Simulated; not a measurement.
Geometry optimisation: input, command and trajectory.

```yaml
crystal:
  lattice:
    - [4.5914004162, 0.0, 0.0]
    - [-2.2957002081, 3.9762693993, 0.0]
    - [0.0, 0.0, 5.4257]
  atoms:
    - { symbol: Ba, position: [0.3333333333, 0.6666666667, 0.0] }
    - { symbol: Ga, position: [0.0, 0.0, 0.5877] }
    - { symbol: Sn, position: [0.6666666667, 0.3333333333, 0.4594] }
    - { symbol: H, position: [0.0, 0.0, 0.9092] }
basis:
  ecutwfc: 420
kpoints:
  mp_grid: { grid: [12, 12, 8] }
hamiltonian:
  xc: pbe
scf:
  occupations: { method: gaussian, width: 0.01 }
output:
  forces: true
  stress: true
  eigenvalues: true
relax:
  adjacent_minimum: "off"
  f_tol: 0.005
  max_steps: 80
  cell: { stress_tol: 0.05 }
```

```bash
dft run input.yaml --threads 1 --pin off --max-ram 2560MiB --backend cpu --events-out ev --progress --plain --runs-dir out
```

All numbers below come from DFT PBE, scalar-relativistic, plane waves, PAW.

Of 7 frames 6 are shown, positions in Å and forces in eV/Å; the SCF threshold varies from step to step. Steps run on the plane waves of an earlier cell, with a Pulay correction in the pressure. The basis is chosen afresh for the last frame, the zero of the energies, and at times for earlier ones too; energy and pressure step there, also at an unchanged geometry. The mark taken_back stands on steps that the optimiser undid.

```xyz
4
Lattice="4.5914 0.0000 0.0000 -2.2957 3.9763 0.0000 0.0000 0.0000 5.4257" Properties=species:S:1:pos:R:3:forces:R:3 pbc="T T T" step=1 free_energy_over_end_meV_per_atom=0.17 pressure_GPa=-0.03
Ba    0.0000    2.6508    0.0000    0.0000    0.0000    0.0024
Ga    0.0000    0.0000    3.1887    0.0000    0.0000   -0.0207
Sn    2.2957    1.3254    2.4926    0.0000    0.0000   -0.0203
H     0.0000    0.0000    4.9330    0.0000    0.0000    0.0386
4
Lattice="4.5901 0.0000 0.0000 -2.2951 3.9752 0.0000 0.0000 0.0000 5.3820" Properties=species:S:1:pos:R:3:forces:R:3 pbc="T T T" step=2 free_energy_over_end_meV_per_atom=0.46 pressure_GPa=0.16 taken_back
Ba    0.0000    2.6501    0.0182    0.0000    0.0000   -0.0856
Ga    0.0000    0.0000    3.1580    0.0000    0.0000    0.0031
Sn    2.2951    1.3251    2.4455    0.0000    0.0000    0.1027
H     0.0000    0.0000    4.9071    0.0000    0.0000   -0.0202
4
Lattice="4.5935 0.0000 0.0000 -2.2967 3.9781 0.0000 0.0000 0.0000 5.4048" Properties=species:S:1:pos:R:3:forces:R:3 pbc="T T T" step=3 free_energy_over_end_meV_per_atom=0.02 pressure_GPa=0.02
Ba    0.0000    2.6520    0.0008    0.0000    0.0000   -0.0086
Ga    0.0000    0.0000    3.1761    0.0000    0.0000   -0.0190
Sn    2.2967    1.3260    2.4738    0.0000    0.0000    0.0137
H     0.0000    0.0000    4.9226    0.0000    0.0000    0.0139
4
Lattice="4.5950 0.0000 0.0000 -2.2975 3.9794 0.0000 0.0000 0.0000 5.3995" Properties=species:S:1:pos:R:3:forces:R:3 pbc="T T T" step=4 free_energy_over_end_meV_per_atom=-0.01 pressure_GPa=0.02
Ba    0.0000    2.6529    0.0002    0.0000    0.0000   -0.0052
Ga    0.0000    0.0000    3.1721    0.0000    0.0000   -0.0142
Sn    2.2975    1.3265    2.4719    0.0000    0.0000    0.0078
H     0.0000    0.0000    4.9189    0.0000    0.0000    0.0116
4
Lattice="4.5975 0.0000 0.0000 -2.2987 3.9815 0.0000 0.0000 0.0000 5.3915" Properties=species:S:1:pos:R:3:forces:R:3 pbc="T T T" step=5 free_energy_over_end_meV_per_atom=-0.02 pressure_GPa=0.01
Ba    0.0000    2.6544   -0.0011    0.0000    0.0000    0.0000
Ga    0.0000    0.0000    3.1660    0.0000    0.0000   -0.0059
Sn    2.2987    1.3272    2.4686    0.0000    0.0000    0.0003
H     0.0000    0.0000    4.9138    0.0000    0.0000    0.0056
4
Lattice="4.5971 0.0000 0.0000 -2.2986 3.9812 0.0000 0.0000 0.0000 5.3920" Properties=species:S:1:pos:R:3:forces:R:3 pbc="T T T" step=7 free_energy_over_end_meV_per_atom=0.00 pressure_GPa=0.01
Ba    0.0000    2.6541   -0.0013    0.0000    0.0000    0.0000
Ga    0.0000    0.0000    3.1658    0.0000    0.0000    0.0003
Sn    2.2986    1.3271    2.4690    0.0000    0.0000   -0.0009
H     0.0000    0.0000    4.9148    0.0000    0.0000    0.0006
```

The run took 4.6 min on 1 thread of Arm Neoverse V1, on a shared host, peak memory 0.56 GiB.